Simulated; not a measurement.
Runs of the program on ZnAg. Symmetry: Pm-3m, No. 221, cubic system. Conventional cell: a = 3.156 Å, b = 3.156 Å, c = 3.156 Å, α = 90.00°, β = 90.00°, γ = 90.00°. Ag (site symmetry m-3m) has 8 Zn at 2.73 Å as nearest neighbours. Zn (site symmetry m-3m) is surrounded by 8 Ag at 2.73 Å.

```tsv
level	gap on the mesh (eV)	pressure (GPa)	relaxed volume (Å³/atom)
PBEsol+D3(BJ)	none	0.0	14.54
PBEsol+D4	none	0.0	(a)
PBEsol	none	0.0	15.18
PBEsol+D3(BJ)-ATM	none	0.0	14.71
```

Alike in all rows: task relaxation of cell and atoms; potentials or basis built-in PAW; no spin polarisation; cell relaxed; k mesh 8 × 8 × 8; cutoff (eV) 420; smearing fermi-dirac 0.05 eV.

Task: Fill in the values left out.

Result: (a) 14.84.

Caveats: the plane-wave basis is chosen anew once the cell has moved, so the energies of steps on either side of that aren't comparable; the PAW data sets come from PBE, with cores solved anew for the run's functional, which leaves a small shift of forces and pressure; pairwise dispersion overbinds metals, which lowers pressure and volume (some runs).

A k mesh can miss the band edges, and the runs leave out spin-orbit coupling on Ag.

A gap of «none» marks a metal or a gap under the smearing width.

Timing: 4 timed runs behind this (inputs of 2 atoms) took 4.1 to 4.8 s of wall time each, on 2 threads of Arm Neoverse V2. For example: PBEsol cell relaxation, 4.1 s; PBEsol+D3(BJ) cell relaxation, 4.2 s; PBEsol+D4 cell relaxation, 4.8 s. Each time covers all that its run computed. The hosts were shared, and the program was a development build.
